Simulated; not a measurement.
## Where the states of HfMo2 lie

```cif
data_structure
_symmetry_space_group_name_H-M 'Fd-3m:1'
_symmetry_Int_Tables_number 227
_cell_length_a 7.5550
_cell_length_b 7.5550
_cell_length_c 7.5550
_cell_angle_alpha 90.000
_cell_angle_beta 90.000
_cell_angle_gamma 90.000
_cell_volume 431.22
loop_
_atom_site_label
_atom_site_type_symbol
_atom_site_symmetry_multiplicity
_atom_site_Wyckoff_symbol
_atom_site_fract_x
_atom_site_fract_y
_atom_site_fract_z
_atom_site_occupancy
Hf1 Hf 8 a 0.50000 0.00000 0.50000 1
Mo1 Mo 16 d 0.12500 0.62500 0.12500 1
```

The runs use the primitive cell with vectors (0.000, 3.777, 3.777), (3.777, 0.000, 3.777), (3.777, 3.777, 0.000) Å, to which the k mesh refers.

It takes space group Fd-3m (No. 227, cubic). The conventional cell has a = 7.555 Å, b = 7.555 Å, c = 7.555 Å, α = 90.00°, β = 90.00°, γ = 90.00°. Around Hf (site symmetry -43m) lie 12 Mo at 3.13 Å and 4 Hf at 3.27 Å. Around Mo (site symmetry -3m) lie 6 Mo at 2.67 Å.

The cell is COD entry 1537907, as deposited and not checked against the literature; nothing was relaxed.

No spin–orbit coupling, which matters for the heavy atoms here.

Level of theory: DFT, PBE, all-electron LAPW, scalar-relativistic.

Sampling and basis: a Γ-centred 8×8×8 k mesh, Fermi–Dirac smearing of 0.03 eV, basis error target 0.5 meV/atom, no spin polarisation.

States per eV and cell, averaged over 0.6 eV, from -5.8 to 3.6 eV, with energies (bin centres) from the Fermi level; empty bins are left out. The partial columns, the largest 5 alone, are projections on Löwdin-orthogonalised atomic shells (those that the program's projection atoms carry: the occupied ones and, for some elements, an empty d or f shell; other empty shells have no column), summed over atoms of an element. Weights on diffuse s and p shells depend on that basis and aren't pure angular character.

```
E (eV)  total  Mo 4d  Hf 5d  Mo 5s  Hf 6s  Mo 4p
  -5.6   0.63   0.07   0.01   0.32   0.18   0.01
  -5.0   1.65   0.73   0.05   0.48   0.30   0.02
  -4.4   3.44   1.77   0.27   0.61   0.65   0.04
  -3.8   5.54   3.62   0.76   0.49   0.54   0.04
  -3.2   6.33   4.49   1.00   0.62   0.08   0.05
  -2.6   6.23   5.05   0.77   0.23   0.07   0.03
  -2.0   8.67   6.81   1.13   0.44   0.14   0.05
  -1.4   7.96   5.43   1.71   0.46   0.14   0.08
  -0.8   9.45   5.36   2.88   0.62   0.14   0.10
  -0.2   3.48   1.89   1.09   0.25   0.03   0.04
   0.4   3.77   2.41   0.96   0.20   0.04   0.02
   1.0   7.33   4.62   2.19   0.19   0.11   0.02
   1.6   5.03   2.74   1.81   0.12   0.15   0.01
   2.2   7.14   5.08   1.57   0.10   0.14   0.01
   2.8   6.96   4.48   1.97   0.12   0.14   0.01
   3.4   3.88   2.09   1.50   0.07   0.10   0.00
```

(1) Which of the resolved shells contributes most within 0.3 eV of the Fermi level?

(2) Where is the centre of the filled Mo 4d states between -14 eV and the top of the filled states?

Results:

(1) Mo 4d, with 59 % of all states there; Hf 5d follows with 27 %.

(2) -2.28 eV from the Fermi level.

The run behind this (6 atoms in its input) needed 57 s of wall time on 2 threads (processor not recorded). The program was a development build.
